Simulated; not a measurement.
YSc (P-6m2); field of 3000 T on the spins.

```yaml
crystal:
  lattice:
    - [3.52017, 0.00000, 0.00000]
    - [-1.76008, 3.04855, 0.00000]
    - [0.00000, 0.00000, 5.40412]
  atoms:
    - { symbol: Y, position: [0.00000, 0.00000, 0.00000] }
    - { symbol: Sc, position: [0.33333, 0.66667, 0.50000] }
```

Geometry: a structure from the Materials Project; nothing is relaxed.

Functional, mesh and filling: PBE, 11×11×6 k mesh, Fermi–Dirac smearing of 0.05 eV. PAW means the program on its default frozen-core files. Site moments are integrated in spheres about the atoms. Start moments (μB): Y1 0.05, Sc2 0.05.

Iteration by iteration:

```json
{"iteration": "1", "Harris–Foulkes energy less the last (meV)": "31.790", "density residual (eV)": "5.2e-01", "M (μB)": "0.7117", "∫|m| (μB)": "0.7117"}
{"iteration": "2", "Harris–Foulkes energy less the last (meV)": "25.570", "density residual (eV)": "1.5e-01", "M (μB)": "1.1379", "∫|m| (μB)": "1.1379"}
{"iteration": "3", "Harris–Foulkes energy less the last (meV)": "14.178", "density residual (eV)": "7.0e-02", "M (μB)": "1.3425", "∫|m| (μB)": "1.3425"}
{"iteration": "4", "Harris–Foulkes energy less the last (meV)": "9.456", "density residual (eV)": "5.8e-03", "M (μB)": "1.4382", "∫|m| (μB)": "1.4382"}
{"iteration": "5", "Harris–Foulkes energy less the last (meV)": "4.696", "density residual (eV)": "9.8e-04", "M (μB)": "1.4821", "∫|m| (μB)": "1.4821"}
{"iteration": "6", "Harris–Foulkes energy less the last (meV)": "2.470", "density residual (eV)": "3.3e-04", "M (μB)": "1.5072", "∫|m| (μB)": "1.5072"}
{"iteration": "7", "Harris–Foulkes energy less the last (meV)": "1.410", "density residual (eV)": "1.9e-04", "M (μB)": "1.5131", "∫|m| (μB)": "1.5131"}
{"iteration": "8", "Harris–Foulkes energy less the last (meV)": "-0.959", "density residual (eV)": "1.0e-02", "M (μB)": "1.5286", "∫|m| (μB)": "1.5286"}
{"iteration": "9", "Harris–Foulkes energy less the last (meV)": "0.250", "density residual (eV)": "8.4e-06", "M (μB)": "1.5277", "∫|m| (μB)": "1.5277"}
{"iteration": "10", "Harris–Foulkes energy less the last (meV)": "0.040", "density residual (eV)": "1.8e-06", "M (μB)": "1.5389", "∫|m| (μB)": "1.5389"}
{"iteration": "11", "Harris–Foulkes energy less the last (meV)": "0.008", "density residual (eV)": "3.5e-07", "M (μB)": "1.5433", "∫|m| (μB)": "1.5433"}
{"iteration": "12", "Harris–Foulkes energy less the last (meV)": "0.001", "density residual (eV)": "1.1e-07", "M (μB)": "1.5452", "∫|m| (μB)": "1.5452"}
{"iteration": "13", "Harris–Foulkes energy less the last (meV)": "0.000", "density residual (eV)": "7.1e-08", "M (μB)": "1.5459", "∫|m| (μB)": "1.5459"}
{"iteration": "14", "Harris–Foulkes energy less the last (meV)": "0.000", "density residual (eV)": "3.6e-09", "M (μB)": "1.5461", "∫|m| (μB)": "1.5461"}
{"iteration": "15", "Harris–Foulkes energy less the last (meV)": "0.000", "density residual (eV)": "4.7e-10", "M (μB)": "1.5461", "∫|m| (μB)": "1.5461"}
{"iteration": "16", "Harris–Foulkes energy less the last (meV)": "0.000", "density residual (eV)": "2.9e-11", "M (μB)": "1.5461", "∫|m| (μB)": "1.5461"}
```

Site moments (μB): Y1 0.37, Sc2 0.59. Cell moment 1.55 μB.

The runs typed with the search for lower states off end where their start leads. The magnetic state is the one that this cell and start allow. It needn't be the compound's measured order, which may need a larger cell or be absent.

Cost: the run behind this (2 atoms in its input) took 20 s on one thread of Arm Neoverse V1, with a peak memory of 0.41 GiB. Launch command: `dft run input.yaml --threads 1 --pin off --max-ram 3072MiB --backend cpu --events-out ev --progress --plain --runs-dir out`. The host was shared with other jobs. The program was a development build.
